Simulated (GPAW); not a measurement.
Runs of GPAW 26.7.0 on Cu. All rows change the cell; the cell of one of them follows. The typed cell holds 1 atom: a = 2.479 Å, b = 2.477 Å, c = 2.450 Å, α = 108.63°, β = 107.81°, γ = 112.70°. This isn't the form of Cu at room conditions, which is fcc.

| task | level | potentials or basis | cell | k mesh | optimizer | fmax | max steps | convergence | mesh quality | gap on the mesh (eV) | pressure (GPa) | relaxed volume (Å³/atom) |
| --- | --- | --- | --- | --- | --- | --- | --- | --- | --- | --- | --- | --- |
| relaxation of cell and atoms | PBEsol+D3 | PAW data sets generated in the run's folder for this functional, pw | relaxed from: cell sheared at random, sigma 0.01, atoms nudged by 0.01 Å | 8 × 8 × 8 | BFGS | 0.02 eV/Å | 60 | density=1e-05 forces=0.0001 | coarse | none | 0.0 | 11.02 |
| single point | PBE | GPAW PAW data sets (gpaw-data 1.2.1), pw | strain = 0.02; cell sheared at random, sigma 0.01, atoms nudged by 0.01 Å | 13 × 13 × 13 | - | - | - | - | not flagged | none | 9.0 | - |
| relaxation of cell and atoms | PBEsol | PAW data sets generated in the run's folder for this functional, pw | relaxed from: cell sheared at random, sigma 0.01, atoms nudged by 0.01 Å | 8 × 8 × 8 | BFGS | 0.02 eV/Å | 60 | density=1e-05 forces=0.0001 | coarse | none | -0.1 | 11.52 |
| relaxation of cell and atoms | PBEsol+D4 | PAW data sets generated in the run's folder for this functional, pw | relaxed from: cell sheared at random, sigma 0.01, atoms nudged by 0.01 Å | 8 × 8 × 8 | BFGS | 0.02 eV/Å | 60 | density=1e-05 forces=0.0001 | coarse | none | 0.0 | (b) |
| relaxation of cell and atoms | PBEsol+D3(BJ)+ATM | PAW data sets generated in the run's folder for this functional, pw | relaxed from: cell sheared at random, sigma 0.01, atoms nudged by 0.01 Å | 8 × 8 × 8 | BFGS | 0.02 eV/Å | 60 | density=1e-05 forces=0.0001 | coarse | none | -0.1 | 11.15 |
| single point | PBE | GPAW PAW data sets (gpaw-data 1.2.1), pw | cell sheared at random, sigma 0.01, atoms nudged by 0.01 Å | 13 × 13 × 13 | - | - | - | - | not flagged | none | 9.0 | - |
| relaxation of cell and atoms | PBEsol+D3(BJ) | PAW data sets generated in the run's folder for this functional, pw | relaxed from: cell sheared at random, sigma 0.01, atoms nudged by 0.01 Å | 8 × 8 × 8 | BFGS | 0.02 eV/Å | 60 | density=1e-05 forces=0.0001 | coarse | none | 0.1 | (a) |

Alike in all rows: no spin polarisation; cutoff (eV) 600; smearing fermi-dirac 0.05 eV.

Estimate the missing entries.

(a) 11.00; (b) 11.23.

Caveats: some runs use coarse meshes; with this Cu data set, volumes or pressures lay over 1.5 % or 2 GPa off other programs in two to four cells of ten; the real-space grid changes only in steps as the cell moves (some runs); pairwise dispersion overbinds metals, which lowers pressure and volume (some runs); the density grid can change from cell to cell, which puts small steps into energies and stress (some runs).

A gap of «none» marks a metal or a gap under the smearing width.

Timing: 7 timed runs behind this needed 79 s to 11 min of wall time each (median 6.5 min), on one thread of Arm Neoverse V2. Of these: PBE single point (2 runs), 79 to 82 s each; PBEsol cell relaxation, 6.5 min; PBEsol+D3 cell relaxation, 6.5 min; PBEsol+D4 cell relaxation, 6.7 min; PBEsol+D3(BJ) cell relaxation, 11 min. Each time covers all that its run computed. The hosts were shared, so the times are rough.
